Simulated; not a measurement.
Input of a run:

input.yaml

```yaml
crystal:
  lattice:
    - [0.0, 2.647993, 2.647993]
    - [2.647993, 0.0, 2.647993]
    - [2.647993, 2.647993, 0.0]
  atoms:
    - { symbol: "Y", position: [0.0, 0.0, 0.0] }
    - { symbol: "N", position: [0.25, 0.25, 0.25] }
hamiltonian:
  xc: pbe
  pseudopotentials: { kind: paw }
kpoints:
  mp_grid: { grid: [9, 9, 9] }
scf:
  occupations: { method: gaussian, width: 0.029 }
output:
  forces: true
  stress: true
  eigenvalues: true
  write_density: true
  write_potential: true
  elf: true
  volumetric_format: npy
```

Potentials or basis: built-in PAW.

The run is started by

```bash
$ dft run input.yaml --threads 2 --pin off --max-ram 5632MiB --backend cpu --events-out ev --progress --plain --runs-dir out
```

Q: Predict the band gap on the k mesh.

A: 2.10 eV, indirect (least direct gap 2.32 eV).

Q: Predict the pressure.

A: -1.1 GPa.

Caveat: odd divisions of the mesh miss points on the zone boundary, where band edges often lie, so the gap on the mesh can be too wide. A k mesh can miss the band edges.

Time and hardware: the PBE single point behind this (2 atoms in its input) took 1.1 s on 2 threads of Arm Neoverse V2, with a peak memory of 0.3 GiB. The host was shared with other jobs. The program was a development build.
